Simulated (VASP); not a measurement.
**TiAu under changes of volume**

One of the cells (16.241 Å³/atom); the others are scaled copies at fixed shape and fractional positions:

```
Au Ti
1.0
     3.19066    0.00000    0.00000
     0.00000    3.19066    0.00000
     0.00000    0.00000    3.19066
Au Ti
1 1
Direct
  0.00000 0.00000 0.00000
  0.50000 0.50000 0.50000
```

Measurements of this composition are mostly on another form, of space group No. 51.

```yaml
Program: VASP 6.6.1
Functional: LDA
Potentials_or_basis: VASP PAW LDA potentials, release 64 (Au, Ti_sv)
Cutoff: 520 eV
k_mesh: 8 × 8 × 8
Occupations: fermi-dirac, width 0.05 eV
Spin: no spin polarisation
```

```tsv
volume (Å³/atom)	energy over the lowest point (meV/atom)	pressure (GPa)
15.591	14.62	7.6
15.916	3.42	3.6
16.241	0.00	0.0
16.566	3.49	-3.3
16.891	?	?
```

Q: What does the run at 16.891 Å³/atom give?

A: Energy over the lowest point 13.15 meV/atom; pressure -6.1 GPa.

Worked out: A Birch-Murnaghan fit of order 2 (a polynomial in V^(-2/3)) to the other rows has its minimum at 16.23 Å³/atom with B0 = V·E''(V) = 172 GPa. It gives 13.33 meV/atom at 16.891 Å³/atom, against the run's 13.15, and -dE/dV = -6.3 GPa, against -6.1.

Energies are extrapolated to zero smearing.

Time and hardware: 4 timed runs behind this (LDA equation of state; inputs of 2 atoms) took 8.6 to 9.7 s of wall time each, on one MPI rank of Intel Xeon Platinum 8259CL (Skylake/Cascade Lake). Launch command: `mpirun -np 1 vasp_std > vasp.out`. The hosts were shared with other jobs, which can slow a run.
